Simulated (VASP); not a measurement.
LuC2:

```
CELL_PARAMETERS angstrom
-1.82425 2.39748 2.49469
1.82425 -2.39748 2.49469
1.82425 2.39748 -2.49469
ATOMIC_POSITIONS crystal
Lu 0.00000 0.00000 0.00000
C 0.64021 0.50000 0.14022
C 0.35979 0.50000 0.85979
```

The cell comes from a database or a generator and needn't be the stable form of this composition.

The cell isn't the ideal one: volume scaled by 1.08.

| Quantity | Value |
| --- | --- |
| Program | VASP 6.6.1 |
| Task | relaxation of cell and atoms |
| Functional | optB88-vdW |
| Potentials or basis | VASP PAW PBE potentials, release 64 (Lu_3, C), 4f in core |
| Cutoff | 600 eV |
| k mesh | 9 × 9 × 9 |
| Occupations | gaussian, width 0.05 eV |
| Spin | no spin polarisation |

At the start: pressure -11.5 GPa; volume 14.55 Å³/atom.

Problem. Where does the relaxation end?

Solution. Over 9 steps the energy falls by 46.8 meV/atom and the volume is 13.39 Å³/atom (-7.9 %); space group Immm (No. 71, to 0.05 Å).

The path:
| step | energy change (eV) | largest force (eV/Å) | pressure (GPa) | volume (Å³) |
| --- | --- | --- | --- | --- |
| 1 | 0.0000 | 1.7609 | -11.45 | 43.64 |
| 2 | 2.2177 | 25.9780 | 45.36 | 37.37 |
| 3 | -0.0987 | 0.6015 | -4.97 | 42.23 |
| 4 | -0.0992 | 0.7439 | -4.65 | 42.17 |
| 5 | -0.0994 | 0.8629 | -4.37 | 42.13 |
| 6 | -0.1286 | 0.7106 | 1.93 | 39.32 |
| 7 | -0.1402 | 0.1690 | -0.50 | 40.26 |
| 8 | -0.1353 | 0.6986 | 2.08 | 39.84 |
| 9 | -0.1405 | 0.0025 | -0.01 | 40.18 |

Final structure:
```yaml
crystal:
  lattice:
    - [-1.77834, 2.31878, 2.43576]
    - [1.77834, -2.31878, 2.43576]
    - [1.77834, 2.31878, -2.43576]
  atoms:
    - { symbol: Lu, position: [0.00000, 0.00000, 0.00000] }
    - { symbol: C, position: [0.64035, 0.50000, 0.14035] }
    - { symbol: C, position: [0.35965, 0.50000, 0.85965] }
```

Caveat: the PAW data sets were made with another functional, which shifts forces and pressure a little.

Cost: the optB88-vdW cell relaxation behind this (3 atoms in its input) needed 10 min (wall time) on one MPI rank of Intel Xeon Platinum 8488C (Sapphire Rapids). The host was shared with other jobs.
